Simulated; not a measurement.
Runs of the program on NiPt. The structure is trigonal, space group R-3m (No. 166). Conventional cell: a = 2.707 Å, b = 2.707 Å, c = 12.689 Å, α = 90.00°, β = 90.00°, γ = 120.00°. Around Pt (site symmetry -3m) lie 6 Ni at 2.63 Å and 6 Pt at 2.71 Å. Ni (site symmetry -3m) has 6 Pt at 2.63 Å and 6 Ni at 2.71 Å as nearest neighbours. The cell comes from a database or a generator and needn't be the stable form of this composition.

```csv
task,level,U,cutoff (eV),basis error allowed,gap on the mesh (eV),pressure (GPa),moment (μB),V0 of scaled cells (Å³/atom),B0 (GPa)
equation of state,PBEsol,-,-,0.0005 eV/atom,-,-,-,(b),253
band structure,LDA,-,289,0.001 eV/atom,-,-13.3,1.00,-,-
density of states,PBEsol+U,"Ni d U = 8 eV, Pt d U = 8 eV",289,0.001 eV/atom,none,8.9,1.32,-,-
density of states,PBEsol+U,"Ni d U = 2 eV, Pt d U = 2 eV",289,0.001 eV/atom,none,-4.2,1.08,-,-
density of states,PBEsol+U,"Ni d U = 4 eV, Pt d U = 4 eV",289,0.001 eV/atom,none,-0.2,1.18,-,-
density of states,PBEsol+U,"Ni d U = 6 eV, Pt d U = 6 eV",289,0.001 eV/atom,none,3.9,1.20,-,-
equation of state,LDA,-,-,0.001 eV/atom,-,-,-,12.69,273
band structure,PBEsol,-,289,0.001 eV/atom,-,-7.2,(a),-,-
```

Alike in all rows: potentials or basis all-electron LAPW, scalar-relativistic; spin collinear, ferromagnetic start; cell as given; k mesh 11 × 11 × 11; smearing fermi-dirac 0.05 eV.

Fill in the values left out.

(a) 1.03; (b) 13.01.

Caveats: the magnetic state may not be the lowest (some runs); U is the effective U less J, on atomic orbitals that reach past the spheres (some runs); the U is typed as a test and isn't derived for this compound (some runs); the cell was scaled at fixed shape and fractional positions, which overstates the stiffness of a crystal with free parameters, most of all of layers and chains (some runs).

A k mesh can miss the band edges, and the runs leave out spin-orbit coupling on Pt.

A gap of «none» marks a metal or a gap under the smearing width.

Not every run made on this cell is shown here.

Time and hardware: 8 timed runs behind this (inputs of 2 atoms) took 84 s to 6.6 min of wall time each (median 3.2 min), on 2 threads of various Arm Neoverse and Intel Xeon processors. Among them: LDA band structure, 84 s; PBEsol band structure, 88 s; PBEsol equation of state, 4.8 min; LDA equation of state, 6.6 min. This isn't a like-for-like benchmark. The hosts were shared with other jobs. The program was a development build.
